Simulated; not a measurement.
**Does relaxation matter for the field gradients of ZnSe with oxygen replacing Se?**

Start: a supercell of ZnSe (zinc blende type, F-43m) built from an entry of the Crystallography Open Database (COD), with all atoms left at the host's positions.

Space group F-43m (No. 216); a = 17.0028 Å.

| site | Wyckoff | site symmetry | x | y | z |
| --- | --- | --- | --- | --- | --- |
| Zn1 | 16e | .3m | 0.4167 | 0.0833 | 0.4167 |
| Zn3 | 24g | 2.mm | 0.7500 | 0.0833 | 0.7500 |
| Zn5 | 48h | ..m | 0.7500 | 0.9167 | 0.5833 |
| Zn14 | 4d | -43m | 0.7500 | 0.7500 | 0.7500 |
| Zn18 | 16e | .3m | 0.0833 | 0.5833 | 0.9167 |
| O | 4a | -43m | 0.5000 | 0.0000 | 0.5000 |
| Se29 | 48h | ..m | 0.6667 | 0.0000 | 0.6667 |
| Se32 | 16e | .3m | 0.8333 | 0.8333 | 0.6667 |
| Se36 | 16e | .3m | 0.1667 | 0.6667 | 0.8333 |
| Se42 | 24f | 2.mm | 0.0000 | 0.6667 | 0.0000 |

One atom of each set is listed; the run and its k-mesh use a cell of 54 atoms with edges of 12.02, 12.02, 12.02 Å.

Method: Kohn–Sham DFT, PBE, plane waves and PAW, scalar-relativistic, 420 eV cutoff, Γ-centred 2×2×2 k-points, Fermi–Dirac smearing 0.01 eV.

The largest force at the start is 1.4 eV/Å. Relaxing the ions at fixed cell moves them by 0.353 Å at most (atom 1, Zn) and 0.104 Å rms.

```json
{"site": "Zn1", "moved (Å)": "0.353", "first shell before": "3 Se at 2.45 Å; also 1 O at 2.45 Å", "first shell after": "1 O at 2.10 Å, 3 Se at 2.52 Å", "V_zz before (10²¹ V/m²)": "3.59", "η before": "0.00"}
{"site": "Zn3", "moved (Å)": "0.008", "first shell before": "4 Se at 2.45 Å", "first shell after": "4 Se at 2.46–2.51 Å", "V_zz before (10²¹ V/m²)": "-0.076", "η before": "0.29"}
{"site": "Zn5", "moved (Å)": "0.015", "first shell before": "4 Se at 2.45 Å", "first shell after": "4 Se at 2.46 Å", "V_zz before (10²¹ V/m²)": "0.026", "η before": "0.60"}
{"site": "Zn18", "moved (Å)": "0.010", "first shell before": "4 Se at 2.45 Å", "first shell after": "4 Se at 2.46 Å", "V_zz before (10²¹ V/m²)": "0.016", "η before": "0.00"}
{"site": "O", "moved (Å)": "0.000", "first shell before": "4 Zn at 2.45 Å", "first shell after": "4 Zn at 2.10 Å", "V_zz before (10²¹ V/m²)": "0.00", "η before": "–"}
{"site": "Se29", "moved (Å)": "0.082", "first shell before": "4 Zn at 2.45 Å", "first shell after": "4 Zn at 2.46–2.52 Å", "V_zz before (10²¹ V/m²)": "1.22", "η before": "0.01"}
{"site": "Se32", "moved (Å)": "0.002", "first shell before": "4 Zn at 2.45 Å", "first shell after": "4 Zn at 2.46 Å", "V_zz before (10²¹ V/m²)": "0.005", "η before": "0.00"}
{"site": "Se36", "moved (Å)": "0.006", "first shell before": "4 Zn at 2.45 Å", "first shell after": "4 Zn at 2.46 Å", "V_zz before (10²¹ V/m²)": "-0.033", "η before": "0.00"}
{"site": "Se42", "moved (Å)": "0.007", "first shell before": "4 Zn at 2.45 Å", "first shell after": "4 Zn at 2.46 Å", "V_zz before (10²¹ V/m²)": "0.044", "η before": "0.36"}
```

(1) What are V_zz and η after the relaxation?

Answers

(1) 

```json
{"site": "Zn1", "V_zz after": "-1.69", "η after": "0.00", "change of V_zz": "-5.28"}
{"site": "Zn3", "V_zz after": "-1.04", "η after": "0.23", "change of V_zz": "-0.97"}
{"site": "Zn5", "V_zz after": "-0.34", "η after": "0.57", "change of V_zz": "-0.37"}
{"site": "Zn18", "V_zz after": "0.24", "η after": "0.00", "change of V_zz": "+0.23"}
{"site": "O", "V_zz after": "0.00", "η after": "–", "change of V_zz": "0.00"}
{"site": "Se29", "V_zz after": "5.72", "η after": "0.39", "change of V_zz": "+4.50"}
{"site": "Se32", "V_zz after": "-0.65", "η after": "0.00", "change of V_zz": "-0.66"}
{"site": "Se36", "V_zz after": "-1.16", "η after": "0.00", "change of V_zz": "-1.13"}
{"site": "Se42", "V_zz after": "-0.098", "η after": "0.64", "change of V_zz": "–"}
```

The largest change of V_zz along a kept axis is on Zn1, from 3.59 to -1.69. Small gradients that grow severalfold: Zn3 (-0.076 to -1.04), Se36 (-0.033 to -1.16). Where |V_zz| stays above 0.1 and the axes keep their order, η moves most on Se29, from 0.01 to 0.39. V_zz changes sign on Zn1 (same axis), Zn5 (same axis). On Se42 the largest principal value lies along another axis in the second run, so the two V_zz can't be compared directly. Other sites without a gradient aren't listed.

The defect repeats with the cell of 54 atoms, so it feels its images: sites between two images don't show the values beside a lone defect, and zeros or small values of η there can come from the images' arrangement.
Before: The neighbours have not yet relaxed around the defect (largest force 1.4 eV/Å), and relaxing can change the values around it severalfold.
After: The relaxation keeps the site symmetry -43m of the start, so the impurity can't leave its site; a start off the site could end lower. With a gap of 0.8 eV on this mesh, small gradients can still move by 0.1 × 10²¹ V/m² or more as the k-mesh gets denser.

Of two timed runs behind this (inputs of 54 atoms), the shorter took 88 s of wall time and the longer 4.1 min, on 4 threads of Arm Neoverse V1. Launch command: `dft run input.yaml --threads 4 --pin off --max-ram 8192MiB --backend cpu --events-out ev --progress --plain --runs-dir out`. The machines were shared with other jobs. The program was a development build.
